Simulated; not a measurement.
**Field gradients at the nuclei in MoS2 at a changed volume**

The cell is a structure deposited in the COD, relaxed with PBE at fixed cell and then changed (volume scaled by 0.98, ions relaxed).

```yaml
crystal:
  lattice:
    - [1.57089, 0.90695, 6.08224]
    - [-1.57089, 0.90695, 6.08224]
    - [0.00000, -1.81390, 6.08224]
  atoms:
    - { symbol: Mo, position: [0.99999, 0.99999, 0.99999] }
    - { symbol: S, position: [0.24738, 0.24738, 0.24738] }
    - { symbol: S, position: [0.41933, 0.41933, 0.41933] }
```

Atom numbers follow the list; atoms alike are taken as one site, whose name carries the number of the first.

All values are calculated (DFT, PBE, plane waves and PAW, scalar-relativistic, collinear spin, 420 eV cutoff, Γ-centred 16×16×16 k-points, Fermi–Dirac smearing 0.02 eV), not measured. Start moments as typed (μB): 2 on each Mo, none on the rest.

C_Q = eQV_zz/h, which is 24.18 MHz for Q = 1 b and V_zz = 10²¹ V/m²; η = (V_xx − V_yy)/V_zz. ν_Q = 3|C_Q|/[2I(2I − 1)].

⁹⁷Mo: I = 5/2, Q = 255.0 mb; 33S: I = 3/2, Q = -69.40 mb. Q values from Pyykkö, Mol. Phys. 116, 1328 (2018).

Q: Which values are expected at the nuclei?

A: 

```json
{"site": "Mo", "atoms (order as listed)": "1", "first shell": "6 S at 2.40 Å", "C_Q (MHz)": "-43.9", "η": "0.00", "ν_Q (MHz)": "6.59"}
{"site": "S2", "atoms (order as listed)": "2", "first shell": "3 Mo at 2.40 Å", "C_Q (MHz)": "8.69", "η": "0.00", "ν_Q (MHz)": "4.34"}
{"site": "S3", "atoms (order as listed)": "3", "first shell": "3 Mo at 2.40 Å", "C_Q (MHz)": "8.33", "η": "0.00", "ν_Q (MHz)": "4.16"}
```

An axis of threefold or higher order runs through Mo, S2 and S3, so V_zz lies along it and η is zero.

Without spin–orbit coupling (the program notes it for Mo) the gradients can shift by some per cent, and by up to a factor of two, as the program warns. The start moments die out, and the run ends without spin.

Time and hardware: the run behind this (3 atoms in its input) took 3.1 min (wall time) on one thread of Intel Xeon Platinum 8488C (Sapphire Rapids), with a peak memory of 1.2 GiB. Command: `dft run input.yaml --threads 1 --pin off --max-ram 3072MiB --backend cpu --events-out ev --progress --plain --runs-dir out`. The host was shared, and the program was a development build.
